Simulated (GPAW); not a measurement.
Input of a GPAW 26.7.0 run:

Contents of run.py:

```python
from ase.filters import FrechetCellFilter
from ase.io import read, write
from ase.optimize import BFGS
from gpaw import GPAW, PW, setup_paths

setup_paths.insert(0, '.')

atoms = read('BaTiO3.cif')

calc = GPAW(mode=PW(800),
            xc='BLYP',
            kpts={'size': (4, 4, 4), 'gamma': True},
            occupations={'name': 'fermi-dirac', 'width': 0.05},
            nbands=36,
            convergence={'density': 1e-06, 'energy': 1e-06, 'eigenstates': 1e-10},
            eigensolver='davidson',
            maxiter=150,
            txt='gpaw.txt')
atoms.calc = calc
opt = BFGS(FrechetCellFilter(atoms), trajectory='relax.traj', logfile='-')
done = opt.run(fmax=0.02, steps=40)
calc.write('gs.gpw')
write('result.traj', atoms)
print('Converged:', done)
print('Cell:', atoms.cell.cellpar().round(4))
print('Volume:', round(atoms.get_volume(), 4))
print(atoms.get_scaled_positions().round(5))
```

File BaTiO3.cif:

```cif
data_BaTiO3
_cell_length_a 3.99980000
_cell_length_b 3.99980000
_cell_length_c 4.01800000
_cell_angle_alpha 90.00000000
_cell_angle_beta 90.00000000
_cell_angle_gamma 90.00000000
_space_group_name_H-M_alt 'P1'
_space_group_name_Hall 'P 1'
_space_group_IT_number 1
loop_
_space_group_symop_operation_xyz
'x,y,z'
loop_
_atom_site_label
_atom_site_type_symbol
_atom_site_symmetry_multiplicity
_atom_site_Wyckoff_symbol
_atom_site_fract_x
_atom_site_fract_y
_atom_site_fract_z
_atom_site_occupancy
Ba1 Ba 1 a 0.0000000000 0.0000000000 0.0000000000 1
Ti1 Ti 1 a 0.5000000000 0.5000000000 0.4900000000 1
O1 O 1 a 0.0000000000 0.5000000000 0.5170000000 1
O2 O 1 a 0.5000000000 0.0000000000 0.5170000000 1
O3 O 1 a 0.5000000000 0.5000000000 0.0190000000 1
```

Potentials or basis: PAW data sets generated in the run's folder for this functional, pw.

Run with:

```bash
$ gpaw-setup -f BLYP Ba O Ti
$ OMP_NUM_THREADS=1 python run.py
```

Problem. Estimate the band gap on the k mesh.

Solution. 1.81 eV, indirect (least direct gap 2.50 eV).

Problem. What does it give for the relaxed volume?

Solution. 14.34 Å³/atom.

Problem. Estimate the relaxed cell.

Solution. a = 3.990 Å, b = 3.990 Å, c = 4.505 Å, α = 90.00°, β = 90.00°, γ = 90.00°.

Forces in eV/Å, atoms in the order of the input:
```
Ba   0.000  0.000  0.003
Ti   0.000  0.000  0.000
O    0.000  0.000  0.002
O    0.000  0.000  0.002
O    0.000  0.000 -0.008
```

Caveat: the k mesh is coarse; the real-space grid changes only in steps as the cell moves; spin-orbit coupling is left out, which moves the levels of the heavy elements; the volume moved by +12 % from the deposited cell, more than functionals usually miss. A k mesh can miss the band edges.

The BLYP cell relaxation behind this (5 atoms in its input) took 12 min on one thread of Intel Xeon Platinum 8375C (Ice Lake). The host was shared, so the time is rough.
